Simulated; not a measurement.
## NbRu: enthalpy under pressure, worked through

Method: DFT PBE, scalar-relativistic, plane waves, PAW. Run with 420 eV cutoff, 14×14×12 k-mesh, Gaussian smearing of 0.10 eV, no spin polarisation.

Reference structure (relaxed):

```xyz
2
Lattice="3.0591 0.0000 0.0000 0.0000 3.0591 0.0000 0.0000 0.0000 3.4167" Properties=species:S:1:pos:R:3 pbc="T T T"
Nb    0.0000    0.0000    0.0000
Ru    1.5296    1.5296    1.7083
```

Cell and atoms were relaxed at each target pressure within the start's symmetry (P4/mmm), at zero temperature; other phases can be more stable under pressure. H = E + PV with P the target; E is the free energy at the smearing used, whose derivative the pressure is, per atom and counted from zero pressure. The mesh named is that at zero pressure; some other pressures ran on another.

```
P (GPa) V (Å³/atom) E − E0 (meV) H − H0 (meV)
      0       15.987           0.0           0.0
      3       15.789           1.8         297.5
      8       15.485          12.2         785.4
     15       15.107          39.1        1453.5
     30       14.425         133.8        2834.8
     60       13.394         417.1        5433.2
```

Problem. Thermodynamics gives dH/dP = V along a relaxed path. Integrate V over P by the trapezoid rule and compare with the computed enthalpies.

Solution. With 1 eV/Å³ = 160.22 GPa, each step adds the mean volume times ΔP / 160.22:
| P (GPa) | ∫V dP (meV) | H − H0 (meV) | difference (meV) |
| --- | --- | --- | --- |
| 3 | 297.5 | 297.5 | 0.0 |
| 8 | 785.5 | 785.4 | 0.1 |
| 15 | 1453.8 | 1453.5 | 0.3 |
| 30 | 2836.2 | 2834.8 | 1.4 |
| 60 | 5440.7 | 5433.2 | 7.5 |

V(P) curves upward, so the trapezoid rule runs high; integrating a smooth curve through the same points puts that excess at about 6.9 meV at 60 GPa, against the 7.5 meV found.

Problem. At 60 GPa, how much of the enthalpy change is stored energy and how much is the PV term?

Solution. E rises by 417 meV/atom and PV is 60 × 13.394 / 160.22 = 5016 meV/atom, so PV makes 92 % of ΔH. So between rival structures at high pressure a small difference in volume can outweigh the difference in energy: 1 % of this volume is worth 50.2 meV/atom at this pressure.

Problem. What bulk modulus do the lowest pressures give?

Solution. From the pressures that the runs reached, -2.99 GPa (16.197 Å³) and 2.99 GPa (15.789 Å³), B = −ΔP/Δln V = 5.98 / 0.0255 = 235 GPa, a mean over that range.

Time and hardware: 7 of the runs behind this (inputs of 2 atoms) needed 5.2 to 38 s of wall time each (median 32 s), on one thread of AMD EPYC 9R45 (Zen 5), where recorded. Among them: PBE cell relaxation, 5.2 s. Some hosts were shared, and the program was a development build.
